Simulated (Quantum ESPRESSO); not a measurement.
## VO under changes of volume

One of the cells (8.265 Å³/atom); the others are scaled copies at fixed shape and fractional positions:

```
V O
1.0
     0.00000    2.02184    2.02184
     2.02184    0.00000    2.02184
     2.02184    2.02184    0.00000
V O
1 1
Cartesian
  2.0218 2.0218 2.0218
  0.0000 0.0000 0.0000
```

| Property | Result |
| --- | --- |
| Program | Quantum ESPRESSO 7.5 |
| Functional | PBE |
| Potentials or basis | SSSP 1.3 efficiency PBE |
| Cutoff | 748 eV |
| Density cutoff | 5987 eV |
| k mesh | 11 × 11 × 11 |
| Occupations | fermi-dirac, width 0.05 eV |
| Spin | collinear spin, ferromagnetic start |
| Starting moments | [2.0, 0.0] μB |

```tsv
volume (Å³/atom)	energy over the lowest point (meV/atom)	pressure (GPa)	moment (μB per cell)
7.928	153.73	47.5	0.00
8.096	108.42	38.6	0.00
8.265	?	?	?
8.771	13.12	14.4	0.96
8.940	0.00	10.2	1.13
```

**Question.** What does the run at 8.265 Å³/atom give?

**Answer.** Energy over the lowest point 72.02 meV/atom; pressure 30.6 GPa; moment 0.00 μB per cell.

Worked out: A Birch-Murnaghan fit of order 2 (a polynomial in V^(-2/3)) to the other rows has no minimum within the range. It gives 75.23 meV/atom at 8.265 Å³/atom, against the run's 72.02, and -dE/dV = 29.6 GPa, against 30.6. A parabola through the other rows of the moment, of slope 1.01 μB per Å³/atom there, gives 0.23 μB, against the run's 0.00.

Energies are extrapolated to zero smearing.

Time and hardware: 5 timed runs behind this (PBE single point; inputs of 2 atoms) took 27 to 52 s of wall time each (median 32 s), on one thread of Intel Xeon Platinum 8488C (Sapphire Rapids). Launch command: `OMP_NUM_THREADS=1 pw.x -in pw.in > pw.out`. The hosts were shared with other jobs.
